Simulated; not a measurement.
**Sn under changes of volume**

One of the cells (27.205 Å³/atom); the others are scaled copies at fixed shape and fractional positions:

```
Sn
1.0
    -1.89465    1.89465    1.89465
     1.89465   -1.89465    1.89465
     1.89465    1.89465   -1.89465
Sn
1
Direct
  0.00000 0.00000 0.00000
```

This isn't the form of Sn at room conditions, which is tetragonal (white tin).

| Item | Value |
| --- | --- |
| Program | unnamed code |
| Functional | r2SCAN |
| Potentials or basis | all-electron LAPW, scalar-relativistic |
| Cutoff | 171 eV (chosen from the basis error) |
| Basis error allowed | 0.001 eV/atom |
| k mesh | 10 × 10 × 10 |
| Occupations | fermi-dirac, width 0.05 eV |
| Spin | no spin polarisation |

```csv
volume (Å³/atom),energy over the lowest point (meV/atom),pressure (GPa)
25.573,?,?
26.117,2.31,1.3
26.661,0.00,0.2
27.205,1.09,-0.7
27.749,5.23,-1.6
28.293,12.13,-2.4
28.837,21.58,-3.0
```

Problem. What does the run at 25.573 Å³/atom give?

Solution. Energy over the lowest point 8.50 meV/atom; pressure 2.6 GPa.

Worked out: A Birch-Murnaghan fit of order 3 (a polynomial in V^(-2/3)) to the other rows has its minimum at 26.75 Å³/atom with B0 = V·E''(V) = 48 GPa and B' = 3.8. It gives 8.33 meV/atom at 25.573 Å³/atom, against the run's 8.50, and -dE/dV = 2.4 GPa, against 2.6.

Energies are extrapolated to zero smearing.

Cost: 7 timed runs behind this (r2SCAN single point) took 2.9 to 3.3 s of wall time each (median 3.3 s), on one thread of AMD EPYC 7R13 (Zen 3). Launch command: `dft run input.yaml --threads 1 --pin off --max-ram 3072MiB --backend cpu --events-out ev --progress --plain --runs-dir out`. The hosts were shared, and the program was a development build.
